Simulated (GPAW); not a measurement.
The system is Ti.

```
Ti
1.0
     4.56737    0.00000    0.00000
    -2.28369    3.95546    0.00000
     0.00000    0.00000    2.82624
Ti
3
Direct
  0.66667 0.33333 0.50000
  0.33333 0.66667 0.50000
  0.00000 0.00000 0.00000
```

This isn't the form of Ti at room conditions, which is hcp.

| Quantity | Value |
| --- | --- |
| Program | GPAW 26.7.0 |
| Task | relaxation of cell and atoms |
| Functional | PBEsol |
| Dispersion | D3 |
| Potentials or basis | PAW data sets generated in the run's folder for this functional |
| Cutoff | 600 eV |
| Basis | pw |
| k mesh | 5 × 5 × 7 |
| Occupations | fermi-dirac, width 0.05 eV |
| Spin | no spin polarisation |

At the start: pressure -8.2 GPa; volume 17.02 Å³/atom.

Task: How do energy, volume and symmetry change on relaxing?

Result: Over 6 steps the energy falls by 27.8 meV/atom and the volume is 15.78 Å³/atom (-7.3 %); space group P6/mmm (No. 191, to 0.05 Å).

The path:
| step | energy change (eV) | largest force (eV/Å) | pressure (GPa) | volume (Å³) |
| --- | --- | --- | --- | --- |
| 1 | 0.0000 | 0.0000 | -8.25 | 51.06 |
| 2 | -0.0268 | 0.0000 | -7.05 | 50.42 |
| 3 | -0.0810 | 0.0000 | 0.53 | 47.11 |
| 4 | -0.0823 | 0.0000 | 0.01 | 47.31 |
| 5 | -0.0826 | 0.0000 | -0.04 | 47.33 |
| 6 | -0.0833 | 0.0000 | -0.09 | 47.34 |

Final structure:
```
Ti
1.0
     4.44059    0.00000    0.00000
    -2.22030    3.84567    0.00000
     0.00000    0.00000    2.77206
Ti
3
Direct
  0.66667 0.33333 0.50000
  0.33333 0.66667 0.50000
  0.00000 0.00000 0.00000
```

Caveat: the real-space grid changes only in steps as the cell moves; pairwise dispersion overbinds metals, which lowers pressure and volume.

The PBEsol+D3 cell relaxation behind this (3 atoms in its input) needed 76 s of wall time on one thread of Intel Xeon 6975P-C (Granite Rapids). The host was shared with other jobs, which can slow a run.
